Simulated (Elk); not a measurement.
GeSe: equation of state with LDA

GeSe:

```
Se Ge
1.0
     0.00000    2.80845    2.80845
     2.80845    0.00000    2.80845
     2.80845    2.80845    0.00000
Se Ge
1 1
Cartesian
  2.8085 2.8085 2.8085
  0.0000 0.0000 0.0000
```

Measurements of this composition are mostly on another form, of space group No. 62.

```yaml
Program: Elk 11.2.3 (patched build)
Task: equation of state
Functional: LDA
Potentials_or_basis: APW+lo converged
rgkmax: 10
k_mesh: 8 × 8 × 8
Occupations: fermi-dirac, width 0.05 eV
Spin: no spin polarisation
```

```
Equilibrium volume                      : 21.00 Å³/atom
Bulk modulus                            : 72 GPa
Pressure derivative of the bulk modulus : 4.5
```

Energy against volume, from the lowest point:
```csv
volume (Å³/atom),energy (meV/atom)
20.822,0.00
21.265,0.43
21.708,4.75
22.151,12.58
22.594,23.46
23.037,37.12
23.481,53.25
```

All runs of the series together: 3.9 min on 2 threads of Arm Neoverse V2, on a shared host.
